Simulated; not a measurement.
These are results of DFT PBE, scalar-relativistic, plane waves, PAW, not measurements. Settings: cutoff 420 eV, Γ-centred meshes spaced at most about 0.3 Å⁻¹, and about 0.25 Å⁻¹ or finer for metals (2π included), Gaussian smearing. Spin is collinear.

All energies are static (0 K, no zero-point motion).

Two relaxed structures of MnAs:

A. (parallel moments up to 2.1 μB, with smaller opposite ones on As)

Space group P-6m2 (No. 187). a = 3.232 Å, b = 3.232 Å, c = 3.225 Å, α = 90.00°, β = 90.00°, γ = 120.00°
| atom | site | symmetry | x | y | z |
| --- | --- | --- | --- | --- | --- |
| Mn | 1a | -6m2 | 0.0000 | 0.0000 | 0.0000 |
| As | 1f | -6m2 | 0.6667 | 0.3333 | 0.5000 |

B. (parallel moments up to 1.9 μB)

Space group Pnma (No. 62). a = 5.543 Å, b = 3.425 Å, c = 6.011 Å, α = 90.00°, β = 90.00°, γ = 90.00°
```tsv
atom	site	symmetry	x	y	z
Mn	4c	.m.	0.9965	0.7500	0.8109
As	4c	.m.	0.8043	0.7500	0.4181
```

Question: Which would you expect to be lower, and how large is the difference?

Answer: B is lower, by 181 meV/atom. A has the tungsten carbide type, space group P-6m2 (No. 187), 14.6 Å³/atom and no gap on its mesh; B has the MnP type, space group Pnma (No. 62), 14.3 Å³/atom and no gap. In A, Mn is surrounded by 6 As at 2.47 Å; As is surrounded by 6 Mn at 2.47 Å. In B, Mn has 6 As at 2.36–2.59 Å and 4 Mn at 2.85–2.87 Å; around As lie 6 Mn at 2.36–2.59 Å and 2 As at 2.93 Å. Origin: A, invented; B, reached from a Materials Project cell.

The magnetic state reached may not be the lowest. Cells relaxed within their symmetry can be saddle points. Some structure types and database cells were kept out of the candidates from the start, so a known form may be missing.
